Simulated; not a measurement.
Below is a relaxed structure of Te3As2. It was relaxed at this level from a cell as deposited in COD.

Computed with DFT PBE, scalar-relativistic, plane waves, PAW. Cutoff 420 eV, Γ-centred mesh, Gaussian smearing, no spin polarisation.

```
Te As
1.0
     7.50163   -2.03490    0.00000
     7.50163    2.03490    0.00000
    -1.02538    0.00000   10.09382
Te As
6 4
Direct
  0.04223 0.04223 0.28635
  0.95777 0.95777 0.71365
  0.78200 0.78200 0.33546
  0.21800 0.21800 0.66454
  0.36966 0.36966 0.03120
  0.63034 0.63034 0.96880
  0.20576 0.20576 0.14060
  0.79424 0.79424 0.85940
  0.62535 0.62535 0.43757
  0.37465 0.37465 0.56243
```

Formation energies are uncorrected and refer to the elements' standard structures at the same level.

**Question.** Find its symmetry and describe it.

**Answer.** C2/m (No. 12). Conventional cell: a = 15.003 Å, b = 4.070 Å, c = 10.146 Å, β = 95.8°. Te on its first site is surrounded by 2 As at 2.77 Å and 1 As at 2.99 Å; Te on its second site has 1 As at 2.66 Å, 2 As at 2.98 Å and 2 As at 3.28 Å; Te on its third site has 3 As at 2.80–2.84 Å; As on its first site has 6 Te at 2.80–2.99 Å; 1 more site not described.

**Question.** What is its formation energy per atom?

**Answer.** −0.016 eV/atom. The formation energy is too near zero to say whether this cell lies below the elements.

**Question.** Is it a metal?

**Answer.** No, the gap on the 10×10×4 mesh is 0.47 eV.

The last run used a 10×10×4 mesh (in the run's order of axes) for its 10-atom cell and Gaussian smearing of 0.02 eV. Weakly bound directions are ill-defined at this level, which has no dispersion term. These runs have no spin–orbit coupling, which can matter for Te. Kohn–Sham gaps at this level usually fall short of measured ones. The missing spin–orbit coupling can work the other way here. The reference forms of As and Te are held partly by dispersion forces, which this level lacks. Symmetry constrained the relaxation, so the result can be a saddle point.

Wall-clock times with 10 atoms in the input, where recorded: PBE single point, 56 s; PBE cell relaxation (2 runs), 16 to 53 min each. They ran on one thread of Intel Xeon at 2.5 GHz (Skylake/Cascade Lake). Launch command: `dft run input.yaml --threads 1 --pin off --max-ram 2560MiB --backend cpu --events-out ev --progress --plain --runs-dir out`. The times give a sense of scale, and aren't a controlled comparison. The hosts were shared, and the program was a development build.
